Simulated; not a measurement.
A relaxed cell of SiRu2 is given with its symmetry left out. It was relaxed at this level from a Materials Project cell.

Theory: DFT PBE, scalar-relativistic, plane waves, PAW. Cutoff 420 eV, Γ-centred mesh, Gaussian smearing, no spin polarisation.

```
Si Ru
1.0
     5.30379    0.00000    0.00000
     0.00000    4.03007    0.00000
     0.00000    0.00000    7.44248
Si Ru
4 8
Direct
  0.29920 0.25000 0.90176
  0.70080 0.75000 0.09824
  0.79920 0.25000 0.59824
  0.20080 0.75000 0.40176
  0.51399 0.75000 0.78792
  0.48601 0.25000 0.21208
  0.01399 0.75000 0.71208
  0.98601 0.25000 0.28792
  0.83337 0.25000 0.93485
  0.16663 0.75000 0.06515
  0.33337 0.25000 0.56515
  0.66663 0.75000 0.43485
```

The zero of energy is the elements' standard structures at the same level; no fitted shifts are applied.

Task: Find its symmetry and describe it.

Result: Pnma (No. 62). Conventional cell: a = 5.304 Å, b = 4.030 Å, c = 7.442 Å. Around Si lie 7 Ru at 2.46–2.51 Å and 3 Ru at 2.84–2.89 Å; around Ru on its first site lie 3 Si at 2.46–2.51 Å, 8 Ru at 2.71–2.85 Å and 2 Si at 2.89 Å; Ru on its second site is surrounded by 4 Si at 2.46–2.51 Å, 8 Ru at 2.75–2.85 Å and 1 Si at 2.84 Å.

Task: How far does it lie from the elements in energy?

Result: −0.39 eV/atom. A negative formation energy is needed for stability but isn't enough: competing phases decide.

Task: Is it a metal?

Result: Yes, bands cross the Fermi level on the 8×10×6 mesh.

The last run used an 8×10×6 mesh (in the run's order of axes) for its 12-atom cell and Gaussian smearing of 0.10 eV. A structure relaxed within its symmetry needn't be a true minimum.

Wall times with 12 atoms in the input, where recorded: PBE single point (2 runs), 14 to 72 s each; PBE cell relaxation (2 runs), 62 s to 8.3 min each. They ran on one thread of Intel Xeon Platinum 8488C (Sapphire Rapids). Launch command: `dft run input.yaml --threads 1 --pin off --max-ram 2560MiB --backend cpu --events-out ev --progress --plain --runs-dir out`. Each time covers all that its run computed. The hosts were shared, so the times are rough. The program was a development build.
